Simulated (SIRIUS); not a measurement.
# NbC (Niobocarbide) (Fm-3m) in SIRIUS: equation of state

Aim: energy against volume of NbC (Niobocarbide) in PBE, for its equilibrium volume and stiffness.

Everything below comes from runs of SIRIUS 7.10.0. Logs are shortened: lines on timing, memory, paths and dates and some standing lists are left out, and cuts for length are marked. The log counts tension as positive stress, the text compression.

## (1) Starting point

It takes space group Fm-3m (No. 225, cubic). The conventional cell has a = 4.469 Å, b = 4.469 Å, c = 4.469 Å, α = 90.00°, β = 90.00°, γ = 90.00°. Around Nb (site symmetry m-3m) lie 6 C at 2.23 Å. Around C (site symmetry m-3m) lie 6 Nb at 2.23 Å.

## (2) Single point, PBE, 10.49 Å³/atom (volume scaled by 0.94)

sirius.json reads:

```json
{
  "control": {
    "processing_unit": "cpu",
    "verbosity": 2,
    "num_bands_to_print": 16,
    "print_forces": true,
    "print_stress": true
  },
  "parameters": {
    "electronic_structure_method": "pseudopotential",
    "xc_functionals": ["XC_GGA_X_PBE", "XC_GGA_C_PBE"],
    "gk_cutoff": 9.1,
    "pw_cutoff": 18.2,
    "ngridk": [10, 10, 10],
    "shiftk": [0, 0, 0],
    "smearing": "fermi_dirac",
    "smearing_width": 0.0018374661,
    "num_bands": 16,
    "num_mag_dims": 0,
    "num_dft_iter": 100,
    "energy_tol": 1e-08,
    "density_tol": 1e-06
  },
  "iterative_solver": {
    "type": "davidson",
    "min_tolerance": 1e-10
  },
  "mixer": {
    "type": "anderson",
    "beta": 0.7,
    "max_history": 8
  },
  "settings": {
    "tol_ne": 1e-10
  },
  "unit_cell": {
    "lattice_vectors": [
      [0.0, 0.707106781187, 0.707106781187],
      [0.707106781187, 0.0, 0.707106781187],
      [0.707106781187, 0.707106781187, 0.0]
    ],
    "lattice_vectors_scale": 5.8498746413,
    "atom_coordinate_units": "lattice",
    "atom_types": ["Nb", "C"],
    "atom_files": {
      "C": "C.json",
      "Nb": "Nb.json"
    },
    "atoms": {
      "Nb": [
        [0.0, 0.0, 0.0]
      ],
      "C": [
        [0.5, 0.5, 0.5]
      ]
    }
  }
}
```

Potentials or basis: PseudoDojo 0.4.1 PBE standard (scalar relativistic).

On the command line:

```console
$ upf_to_json C.upf
$ upf_to_json Nb.upf
$ OMP_NUM_THREADS=1 sirius.scf --input=sirius.json --output=out.json --task=0
```

Output:

```text
[info] SIRIUS version : 7.10.0
[info] number of MPI ranks           : 1
[info] MPI grid                      : 1 1
[info] maximum number of OMP threads : 1
[fft] FFT context for density and potential
[fft] =====================================
[fft]   comm size                             : 1
[fft]   plane wave cutoff                     : 18.2
[fft]   grid size                             : 36 36 36   total : 46656
[fft]   grid limits                           : -17 18   -17 18   -17 18
[fft]   number of G-vectors within the cutoff : 7166
[fft]   local number of G-vectors             : 7166
[fft]   number of G-shells                    : 416
[fft] FFT context for coarse grid
[fft] =====================================
[fft]   comm size                             : 1
[fft]   plane wave cutoff                     : 18.2
[fft]   grid size                             : 36 36 36   total : 46656
[fft]   grid limits                           : -17 18   -17 18   -17 18
[fft]   number of G-vectors within the cutoff : 7166
[fft]   local number of G-vectors             : 7166
[fft]   number of G-shells                    : 416
[unit cell] lattice vectors
[unit cell]   a1 :       0.0000000000      4.1364860280      4.1364860280
[unit cell]   a2 :       4.1364860280      0.0000000000      4.1364860280
[unit cell]   a3 :       4.1364860280      4.1364860280      0.0000000000
[unit cell] reciprocal lattice vectors
[unit cell]   b1 :      -0.7594834438      0.7594834438      0.7594834438
[unit cell]   b2 :       0.7594834438     -0.7594834438      0.7594834438
[unit cell]   b3 :       0.7594834438      0.7594834438     -0.7594834438
[unit cell] unit cell volume :       141.55482619 [a.u.^3]
[unit cell] 1/sqrt(omega)    :         0.08404999
[unit cell] MT volume        :         0.00000000 ( 0.00%)
[unit cell] IT volume        :       141.55482619 (100.00%)
[unit cell] number of atom types : 2
[unit cell] type id : 0 symbol : Nb mt_radius :  16.790000 num_atoms : 1
[unit cell] type id : 1 symbol :  C mt_radius :  12.470000 num_atoms : 1
[unit cell] total number of atoms : 2
[unit cell] number of symmetry classes : 2
[unit cell] number of PAW atoms : 0
[unit cell] atom id  type id  class id             position                      vector_field
[unit cell] ------------------------------------------------------------------------------------------
[unit cell]      0        0        0      0.00000   0.00000   0.00000      0.00000   0.00000   0.00000
[unit cell]      1        1        1      0.50000   0.50000   0.50000      0.00000   0.00000   0.00000
[unit cell] atom id         position (Cartesian, a.u.)
[unit cell] ---------------------------------------------
[unit cell]      0       0.000000    0.000000    0.000000
[unit cell]      1       4.136486    4.136486    4.136486
[unit cell] class id : 0 atom id : 0
[unit cell] class id : 1 atom id : 1
[unit cell] minimum bond length:     4.136486
[unit cell] total number of pseudo wave-functions: 14
[sym] space group number   : 225
[sym] international symbol : Fm-3m
[sym] Hall symbol          : -F 4 2 3
[sym] space group transformation matrix :
[sym]   0.0000  0.5000  0.5000
[sym]   0.5000  0.0000  0.5000
[sym]   0.5000  0.5000  0.0000
[sym] space group origin shift :
[sym]   0.0000  0.0000  0.0000
[sym] number of space group operations  : 48
[sym] number of magnetic group operations : 48
[sym] metric tensor error: 0.0000e+00
[sym] rotation matrix error: 3.3307e-16
[sym] symmetry operations
[... list of symmetry operations ...]
[atom type] label          : Nb
[atom type] --------------------------------------------------------------------------------
[atom type] symbol         : Nb
[atom type] name           :
[atom type] zn             : 13
[atom type] mass           : 0
[... 343 lines left out ...]
[find] bands are converged : true
[find] iterative solver converged : false
[find] +------------------------------+
[find] | SCF iteration  19 out of 100|
[find] +------------------------------+
[diagonalize] iterative solver tolerance (occupied, empty): 1.10376e-10 1.10376e-10
[diagonalize] average number of iterations: 2.97872
[diagonalize] Lowest band energies
[diagonalize] ik:    0   -1.297979   -0.403969   -0.403969   -0.403969    0.241201    0.694580    0.694580    0.694580    0.737061    0.737061    0.737061    0.762095    0.762095    1.054865    1.116337    1.606130
[diagonalize] ik:    1   -1.297487   -0.407932   -0.404322   -0.404322    0.251340    0.657076    0.671047    0.671047    0.714381    0.714381    0.757208    0.828215    0.828215    1.070924    1.140484    1.539259
[diagonalize] ik:    2   -1.296192   -0.418005   -0.405240   -0.405240    0.279246    0.597175    0.618905    0.618905    0.738124    0.738124    0.779911    0.913365    0.913365    1.100591    1.197152    1.458962
[diagonalize] ik:    3   -1.294578   -0.429911   -0.406364   -0.406364    0.318680    0.537503    0.578821    0.578821    0.776275    0.776275    0.808377    0.998325    0.998325    1.088500    1.256600    1.352734
[diagonalize] ik:    4   -1.293261   -0.439155   -0.407266   -0.407266    0.361604    0.484769    0.554200    0.554200    0.815392    0.815392    0.851695    1.020578    1.069096    1.069096    1.262922    1.262922
[diagonalize] ...
[diagonalize] ik:   42   -1.291247   -0.429058   -0.428100   -0.413925    0.326988    0.538662    0.583251    0.590997    0.772764    0.826834    0.882589    0.972015    0.995607    1.214481    1.225448    1.278443
[diagonalize] ik:   43   -1.291021   -0.435780   -0.419100   -0.417345    0.297450    0.577021    0.599289    0.641230    0.722385    0.870266    0.878189    0.880171    1.005179    1.181232    1.209134    1.359583
[diagonalize] ik:   44   -1.291455   -0.431872   -0.422895   -0.414559    0.325802    0.543207    0.577556    0.590246    0.770791    0.836229    0.881974    0.934383    1.023491    1.188773    1.260128    1.268234
[diagonalize] ik:   45   -1.291183   -0.430108   -0.425742   -0.415816    0.326227    0.546045    0.579603    0.587171    0.803459    0.804382    0.879910    0.974540    0.978681    1.212492    1.255082    1.283990
[diagonalize] ik:   46   -1.291017   -0.430742   -0.424373   -0.417811    0.317279    0.576652    0.576803    0.585831    0.777313    0.835713    0.878388    0.939663    0.981360    1.225834    1.260729    1.280860
[find] Charges and magnetic moments
[find] --------------------------------------------------------------------------------
[find] total charge          : 17.000000
[find] Energy
[find] --------------------------------------------------------------------------------
[find] valence_eval_sum               :      -0.30209611
[find] <rho|V^{XC}>                   :     -12.33692844
[find] <rho|E^{XC}>                   :     -15.28813508
[find] <mag|B^{XC}>                   :       0.00000000
[find] <rho|V^{H}>                    :      13.95915355
[find] one-electron contribution      :      -1.92432122 (Ha),      -3.84864244 (Ry)
[find] hartree contribution           :       6.97957677
[find] xc contribution                :     -15.28813508
[find] ewald contribution             :     -58.11283401
[find] PAW contribution               :       0.00000000
[find] smearing (-TS)                 :      -0.00009560
[find] SCF correction                 :       0.00000002
[find] Total energy                   :     -68.34571352 (Ha),    -136.69142704 (Ry)
[find] Free energy (E-TS)             :     -68.34580912 (Ha),    -136.69161823 (Ry)
[find] band gap (eV)                  :       0.00000000
[find] Efermi                         :       0.74450400
[find] iteration : 19, RMS : 3.938335436474e-10, energy difference : 6.778577699151e-12
[find] Hartree energy of density residual : 5.327196147997e-18
[find] bands are converged : true
[find] iterative solver converged : true
[find] converged after 20 SCF iterations!
[find] Charges and magnetic moments
[find] --------------------------------------------------------------------------------
[find] total charge          : 17.000000
[find] Energy
[find] --------------------------------------------------------------------------------
[find] valence_eval_sum               :      -0.30209611
[find] <rho|V^{XC}>                   :     -12.33692844
[find] <rho|E^{XC}>                   :     -15.28813508
[find] <mag|B^{XC}>                   :       0.00000000
[find] <rho|V^{H}>                    :      13.95915355
[find] one-electron contribution      :      -1.92432122 (Ha),      -3.84864244 (Ry)
[find] hartree contribution           :       6.97957677
[find] xc contribution                :     -15.28813508
[find] ewald contribution             :     -58.11283401
[find] PAW contribution               :       0.00000000
[find] smearing (-TS)                 :      -0.00009560
[find] SCF correction                 :       0.00000002
[find] Total energy                   :     -68.34571352 (Ha),    -136.69142704 (Ry)
[find] Free energy (E-TS)             :     -68.34580912 (Ha),    -136.69161823 (Ry)
[find] band gap (eV)                  :       0.00000000
[find] Efermi                         :       0.74450400
[ground_state] === stress tensor components [kbar] ===
[ground_state] === stress_kin ===
[ground_state] -30963.691283   -0.000000   -0.000000
[ground_state]    -0.000000-30963.691283    0.000000
[ground_state]    -0.000000    0.000000-30963.691283
[ground_state] === stress_har ===
[ground_state] -4835.493000   -0.000000   -0.000000
[ground_state]    -0.000000-4835.493000    0.000000
[ground_state]    -0.000000    0.000000-4835.493000
[ground_state] === stress_ewald ===
[ground_state] 40260.922854    0.000000    0.000000
[ground_state]     0.00000040260.922854   -0.000000
[ground_state]     0.000000   -0.00000040260.922854
[ground_state] === stress_vloc ===
[ground_state]  9614.551826    0.000000    0.000000
[ground_state]     0.000000 9614.551826   -0.000000
[ground_state]     0.000000   -0.000000 9614.551826
[ground_state] === stress_xc ===
[ground_state] -5863.418689   -0.000000   -0.000000
[ground_state]    -0.000000-5863.418689    0.000000
[ground_state]    -0.000000    0.000000-5863.418689
[ground_state] === stress_core ===
[ground_state] 13936.978760    0.000000   -0.000000
[ground_state]     0.00000013936.978760   -0.000000
[ground_state]    -0.000000   -0.00000013936.978760
[ground_state] === stress_nonloc ===
[ground_state] -22405.664778   -0.000000    0.000000
[ground_state]    -0.000000-22405.664778    0.000000
[ground_state]     0.000000    0.000000-22405.664778
[ground_state] === stress_us_nl ===
[ground_state] -22405.664778   -0.000000    0.000000
[ground_state]    -0.000000-22405.664778    0.000000
[ground_state]     0.000000    0.000000-22405.664778
[ground_state] === stress_total ===
[ground_state]  -255.814309   -0.000000   -0.000000
[ground_state]    -0.000000 -255.814309    0.000000
[ground_state]    -0.000000    0.000000 -255.814309
[ground_state] ==== total Forces in Ha/bohr =====
[ground_state] atom:    0, force:       0.0000000      0.0000000      0.0000000
[ground_state] atom:    1, force:       0.0000000      0.0000000      0.0000000
[ground_state] ==== ultrasoft contribution from Qij =====
[ground_state] atom:    0, force:       0.0000000      0.0000000      0.0000000
[ground_state] atom:    1, force:       0.0000000      0.0000000      0.0000000
[ground_state] ==== non-local contribution from Beta-projector =====
[ground_state] atom:    0, force:       0.0000000      0.0000000      0.0000000
[ground_state] atom:    1, force:       0.0000000      0.0000000      0.0000000
[ground_state] ==== contribution from local potential =====
[ground_state] atom:    0, force:       0.0000000      0.0000000      0.0000000
[ground_state] atom:    1, force:       0.0000000      0.0000000      0.0000000
[ground_state] ==== contribution from core density =====
[ground_state] atom:    0, force:       0.0000000      0.0000000      0.0000000
[ground_state] atom:    1, force:       0.0000000      0.0000000      0.0000000
[ground_state] ==== Ewald forces from ions =====
[ground_state] atom:    0, force:       0.0000000      0.0000000      0.0000000
[ground_state] atom:    1, force:       0.0000000      0.0000000      0.0000000
[~DFT_ground_state] local op. applied: 30136
[~DFT_ground_state] evp. work count: 7277.5
[~DFT_ground_state] number of iterative solver steps: 1919
```

Run time: 35 s. Hardware: 1 thread of Arm Neoverse V2, shared host; peak memory 0.24 GiB.

What came out:

```
Free energy            : -1859.7842 eV
Pressure               : 25.6 GPa
Band gap on the k mesh : none (metal or under the smearing width)
```

## (3) Single point, PBE, 10.71 Å³/atom (volume scaled by 0.96)

sirius.json: that of step 2 with these lines changed.

```diff
@@ -41,3 +41,3 @@
     ],
-    "lattice_vectors_scale": 5.8498746413,
+    "lattice_vectors_scale": 5.891072299,
     "atom_coordinate_units": "lattice",
```

Potentials or basis: PseudoDojo 0.4.1 PBE standard (scalar relativistic).

On the command line:

```console
$ upf_to_json C.upf
$ upf_to_json Nb.upf
$ OMP_NUM_THREADS=1 sirius.scf --input=sirius.json --output=out.json --task=0
```

Wall time 40 s (1 thread of Arm Neoverse V2, shared host); peak memory 0.24 GiB.

It converged, with:

```
Free energy            : -1859.8441 eV
Pressure               : 17.4 GPa
Band gap on the k mesh : none (metal or under the smearing width)
```

(Continued in part 2 of 2.)
